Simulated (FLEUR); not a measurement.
Here is a FLEUR MaX-R8.1 (later development tree) calculation.

inp.xml

```xml
<?xml version="1.0" encoding="UTF-8" standalone="no"?>
<fleurInput fleurInputVersion="0.39">
   <comment>
      MoPt                                                                                                
   </comment>
   <calculationSetup>
      <cutoffs Kmax="4.22" Gmax="13.1" GmaxXC="13.1" numbands="0"/>
      <scfLoop itmax="80" minDistance="0.0001" maxIterBroyd="30" imix="Anderson" alpha="0.05" precondParam="0.0" spinf="2.0" sdNocoIR="T"/>
      <coreElectrons ctail="F" frcor="F" kcrel="0" coretail_lmax="0"/>
      <xcFunctional name="LibXC" relativisticCorrections="F">
         <LibXCName exchange="mgga_x_scan" correlation="mgga_c_scan"/>
         <AuxGGA exchange="117" correlation="130"/>
      </xcFunctional>
      <magnetism jspins="1"/>
      <soc l_soc="F" theta="0.0" phi="0.0" spav="F"/>
      <expertModes spex="0" secvar="F"/>
      <geometryOptimization l_f="F" forcealpha="1.0" forcemix="BFGS" epsdisp="0.00001" epsforce="0.00001"/>
      <ldaU l_linMix="F" mixParam="0.05" spinf="1.0"/>
   </calculationSetup>
   <cell>
      <bzIntegration valenceElectrons="32.0" mode="hist" fermiSmearingEnergy="0.00183747">
         <kPointListSelection listName="default-1"/>
         <!-- k-points included here -->
         <xi:include xmlns:xi="http://www.w3.org/2001/XInclude" href="kpts.xml"> </xi:include>
      </bzIntegration>
      <!-- symmetry operations included here -->
      <xi:include xmlns:xi="http://www.w3.org/2001/XInclude" href="sym.xml"> </xi:include>
      <bulkLattice scale="1.0">
         <bravaisMatrix>
            <row-1>    5.3318145022664432     0.0000000000000000     0.0000000000000000</row-1>
            <row-2>   -2.6659072511332216     4.6174868071077508     0.0000000000000000</row-2>
            <row-3>    0.0000000000000000     0.0000000000000000     8.5549564619631635</row-3>
         </bravaisMatrix>
      </bulkLattice>
   </cell>
   <atomSpecies>
      <species name="Platinum (Pt)" element="Pt" atomicNumber="78">
         <mtSphere radius="2.47" gridPoints="817" logIncrement="0.016"/>
         <atomicCutoffs lmax="10" lnonsphr="10"/>
         <electronConfig flipSpins="F">
            <coreConfig>(1s1/2) (2s1/2) (2p1/2) (2p3/2) (3s1/2) (3p1/2) (3p3/2) (4s1/2) (3d3/2) (3d5/2) (4p1/2) (4p3/2) (4d3/2) (4d5/2) (4f5/2) (4f7/2)</coreConfig>
            <valenceConfig>(5s1/2) (5p1/2) (5p3/2) (6s1/2) (5d3/2) (5d5/2)</valenceConfig>
            <stateOccupation state="(6s1/2)" spinUp="0.500000" spinDown="0.500000"/>
            <stateOccupation state="(5d3/2)" spinUp="1.800000" spinDown="1.800000"/>
            <stateOccupation state="(5d5/2)" spinUp="2.700000" spinDown="2.700000"/>
         </electronConfig>
         <energyParameters s="6" p="6" d="5" f="5"/>
         <lo type="SCLO" l="0" n="5" eDeriv="0"/>
         <lo type="SCLO" l="1" n="5" eDeriv="0"/>
         <lo type="SCLO" l="1" n="5" eDeriv="1"/>
         <lo type="SCLO" l="2" n="5" eDeriv="2"/>
         <lo type="SCLO" l="3" n="5" eDeriv="2"/>
      </species>
      <species name="Molybdenum (Mo)" element="Mo" atomicNumber="42">
         <mtSphere radius="2.32" gridPoints="767" logIncrement="0.017"/>
         <atomicCutoffs lmax="9" lnonsphr="9"/>
         <electronConfig flipSpins="F">
            <coreConfig>(1s1/2) (2s1/2) (2p1/2) (2p3/2) (3s1/2) (3p1/2) (3p3/2) (3d3/2) (3d5/2)</coreConfig>
            <valenceConfig>(4s1/2) (4p1/2) (4p3/2) (5s1/2) (4d3/2) (4d5/2)</valenceConfig>
            <stateOccupation state="(5s1/2)" spinUp="0.500000" spinDown="0.500000"/>
            <stateOccupation state="(4d3/2)" spinUp="1.000000" spinDown="1.000000"/>
            <stateOccupation state="(4d5/2)" spinUp="1.500000" spinDown="1.500000"/>
         </electronConfig>
         <energyParameters s="5" p="5" d="4" f="4"/>
         <lo type="SCLO" l="0" n="4" eDeriv="0"/>
         <lo type="SCLO" l="1" n="4" eDeriv="0"/>
         <lo type="SCLO" l="1" n="4" eDeriv="1"/>
         <lo type="SCLO" l="2" n="4" eDeriv="2"/>
         <lo type="SCLO" l="3" n="4" eDeriv="2"/>
      </species>
   </atomSpecies>
   <atomGroups>
      <atomGroup species="Platinum (Pt)">
         <relPos label="                   1">1.000/3.000 -1.000/3.000 1.000/2.000</relPos>
         <force calculate="T" relaxXYZ="TTT"/>
      </atomGroup>
      <atomGroup species="Molybdenum (Mo)">
         <relPos label="                   2">-1.000/3.000 1.000/3.000 .0000000000</relPos>
         <force calculate="T" relaxXYZ="TTT"/>
      </atomGroup>
   </atomGroups>
   <output dos="F" band="F" slice="F">
      <checks vchk="F" cdinf="F"/>
      <bandDOS minEnergy="-.5*Htr" maxEnergy="0.5*Htr" sigma="0.015" storeEVData="T"/>
      <vacuumDOS vacdos="F" integ="F" star="F" nstars="0" locx1="0.0" locy1="0.0" locx2="0.0" locy2="0.0" nstm="0" tworkf="0.0"/>
      <unfoldingBand unfoldBand="F" supercellX="1" supercellY="1" supercellZ="1"/>
      <plotting iplot="0" polar="F">
         <plot TwoD="T" vec1="  1.0  0.0  0.0" vec2="  0.0  1.0  0.0" vec3="  0.0  0.0  1.0" zero="  0.0  0.0  0.0" file="plot"/>
      </plotting>
      <chargeDensitySlicing numkpt="0" minEigenval="0.0" maxEigenval="0.0" nnne="0" pallst="F"/>
      <specialOutput eonly="F"/>
      <moessbauerParams electricFieldGradient="T" isomerShift="T" coreHyperfine="T" valenceHyperfine="T"/>
      <magneticCircularDichroism mcd="F" energyLo="-10.0" energyUp="0.0"/>
   </output>
  <!-- We include the file relax.xml here to enable relaxations (see documentation) -->
  <xi:include xmlns:xi="http://www.w3.org/2001/XInclude" href="relax.xml"> <xi:fallback/> </xi:include>
</fleurInput>
```

File crystal.txt:

```
MoPt
&input cartesian=F /
2.8214747274  0.0000000000  0.0000000000
-1.4107373637  2.4434687900  0.0000000000
0.0000000000  0.0000000000  4.5270880000
1.8897261246
1.0 1.0 1.0

2
78 0.3333333333  0.6666666667  0.5000000000
42 0.6666666666  0.3333333334  0.0000000000

&kpt div1=11 div2=11 div3=6 gamma=T /
```

The input inp.xml (bands):

```
<?xml version="1.0" encoding="UTF-8" standalone="no"?>
<fleurInput fleurInputVersion="0.39">
   <comment>
      MoPt                                                                                                
   </comment>
   <calculationSetup>
      <cutoffs Kmax="4.22" Gmax="13.1" GmaxXC="13.1" numbands="0"/>
      <scfLoop itmax="80" minDistance="0.0001" maxIterBroyd="30" imix="Anderson" alpha="0.05" precondParam="0.0" spinf="2.0" sdNocoIR="T"/>
      <coreElectrons ctail="F" frcor="F" kcrel="0" coretail_lmax="0"/>
      <xcFunctional name="LibXC" relativisticCorrections="F">
         <LibXCName exchange="mgga_x_scan" correlation="mgga_c_scan"/>
         <AuxGGA exchange="117" correlation="130"/>
      </xcFunctional>
      <magnetism jspins="1"/>
      <soc l_soc="F" theta="0.0" phi="0.0" spav="F"/>
      <expertModes spex="0" secvar="F"/>
      <geometryOptimization l_f="F" forcealpha="1.0" forcemix="BFGS" epsdisp="0.00001" epsforce="0.00001"/>
      <ldaU l_linMix="F" mixParam="0.05" spinf="1.0"/>
   </calculationSetup>
   <cell>
      <bzIntegration valenceElectrons="32.0" mode="hist" fermiSmearingEnergy="0.00183747">
         <kPointListSelection listName="path-1"/>
         <!-- k-points included here -->
         <xi:include xmlns:xi="http://www.w3.org/2001/XInclude" href="kpts.xml"> </xi:include>
      </bzIntegration>
      <!-- symmetry operations included here -->
      <xi:include xmlns:xi="http://www.w3.org/2001/XInclude" href="sym.xml"> </xi:include>
      <bulkLattice scale="1.0">
         <bravaisMatrix>
            <row-1>    5.3318145022664432     0.0000000000000000     0.0000000000000000</row-1>
            <row-2>   -2.6659072511332216     4.6174868071077508     0.0000000000000000</row-2>
            <row-3>    0.0000000000000000     0.0000000000000000     8.5549564619631635</row-3>
         </bravaisMatrix>
      </bulkLattice>
   </cell>
   <atomSpecies>
      <species name="Platinum (Pt)" element="Pt" atomicNumber="78">
         <mtSphere radius="2.47" gridPoints="817" logIncrement="0.016"/>
         <atomicCutoffs lmax="10" lnonsphr="10"/>
         <electronConfig flipSpins="F">
            <coreConfig>(1s1/2) (2s1/2) (2p1/2) (2p3/2) (3s1/2) (3p1/2) (3p3/2) (4s1/2) (3d3/2) (3d5/2) (4p1/2) (4p3/2) (4d3/2) (4d5/2) (4f5/2) (4f7/2)</coreConfig>
            <valenceConfig>(5s1/2) (5p1/2) (5p3/2) (6s1/2) (5d3/2) (5d5/2)</valenceConfig>
            <stateOccupation state="(6s1/2)" spinUp="0.500000" spinDown="0.500000"/>
            <stateOccupation state="(5d3/2)" spinUp="1.800000" spinDown="1.800000"/>
            <stateOccupation state="(5d5/2)" spinUp="2.700000" spinDown="2.700000"/>
         </electronConfig>
         <energyParameters s="6" p="6" d="5" f="5"/>
         <lo type="SCLO" l="0" n="5" eDeriv="0"/>
         <lo type="SCLO" l="1" n="5" eDeriv="0"/>
         <lo type="SCLO" l="1" n="5" eDeriv="1"/>
         <lo type="SCLO" l="2" n="5" eDeriv="2"/>
         <lo type="SCLO" l="3" n="5" eDeriv="2"/>
      </species>
      <species name="Molybdenum (Mo)" element="Mo" atomicNumber="42">
         <mtSphere radius="2.32" gridPoints="767" logIncrement="0.017"/>
         <atomicCutoffs lmax="9" lnonsphr="9"/>
         <electronConfig flipSpins="F">
            <coreConfig>(1s1/2) (2s1/2) (2p1/2) (2p3/2) (3s1/2) (3p1/2) (3p3/2) (3d3/2) (3d5/2)</coreConfig>
            <valenceConfig>(4s1/2) (4p1/2) (4p3/2) (5s1/2) (4d3/2) (4d5/2)</valenceConfig>
            <stateOccupation state="(5s1/2)" spinUp="0.500000" spinDown="0.500000"/>
            <stateOccupation state="(4d3/2)" spinUp="1.000000" spinDown="1.000000"/>
            <stateOccupation state="(4d5/2)" spinUp="1.500000" spinDown="1.500000"/>
         </electronConfig>
         <energyParameters s="5" p="5" d="4" f="4"/>
         <lo type="SCLO" l="0" n="4" eDeriv="0"/>
         <lo type="SCLO" l="1" n="4" eDeriv="0"/>
         <lo type="SCLO" l="1" n="4" eDeriv="1"/>
         <lo type="SCLO" l="2" n="4" eDeriv="2"/>
         <lo type="SCLO" l="3" n="4" eDeriv="2"/>
      </species>
   </atomSpecies>
   <atomGroups>
      <atomGroup species="Platinum (Pt)">
         <relPos label="                   1">1.000/3.000 -1.000/3.000 1.000/2.000</relPos>
         <force calculate="T" relaxXYZ="TTT"/>
      </atomGroup>
      <atomGroup species="Molybdenum (Mo)">
         <relPos label="                   2">-1.000/3.000 1.000/3.000 .0000000000</relPos>
         <force calculate="T" relaxXYZ="TTT"/>
      </atomGroup>
   </atomGroups>
   <output dos="F" band="T" slice="F">
      <checks vchk="F" cdinf="F"/>
      <bandDOS minEnergy="-.5*Htr" maxEnergy="0.5*Htr" sigma="0.015" storeEVData="T"/>
      <vacuumDOS vacdos="F" integ="F" star="F" nstars="0" locx1="0.0" locy1="0.0" locx2="0.0" locy2="0.0" nstm="0" tworkf="0.0"/>
      <unfoldingBand unfoldBand="F" supercellX="1" supercellY="1" supercellZ="1"/>
      <plotting iplot="0" polar="F">
         <plot TwoD="T" vec1="  1.0  0.0  0.0" vec2="  0.0  1.0  0.0" vec3="  0.0  0.0  1.0" zero="  0.0  0.0  0.0" file="plot"/>
      </plotting>
      <chargeDensitySlicing numkpt="0" minEigenval="0.0" maxEigenval="0.0" nnne="0" pallst="F"/>
      <specialOutput eonly="F"/>
      <moessbauerParams electricFieldGradient="T" isomerShift="T" coreHyperfine="T" valenceHyperfine="T"/>
      <magneticCircularDichroism mcd="F" energyLo="-10.0" energyUp="0.0"/>
   </output>
  <!-- We include the file relax.xml here to enable relaxations (see documentation) -->
  <xi:include xmlns:xi="http://www.w3.org/2001/XInclude" href="relax.xml"> <xi:fallback/> </xi:include>
</fleurInput>
```

Potentials or basis: all-electron, FLAPW.

Run with:

```console
$ inpgen -f crystal.txt -profile fastHighL
$ # inp.xml edited to the form shown
$ fleur_MPI
$ fleur_MPI   # second run, on inp.xml (bands)
```

(1) What does it give for the band gap along the path?

Answers

(1) none (metal or under the smearing width).

Caveat: the meta-GGA is that of a development version, with a GGA for the radial functions and cores and without core tails; spin-orbit coupling is left out, which moves the levels of the heavy elements.

Time and hardware: the SCAN band structure behind this (2 atoms in its input) took 86 s of wall time on one thread of Arm Neoverse V2. Launch command: `inpgen -f crystal.txt -profile fastHighL; fleur_MPI; fleur_MPI (bands)`. The host was shared with other jobs.
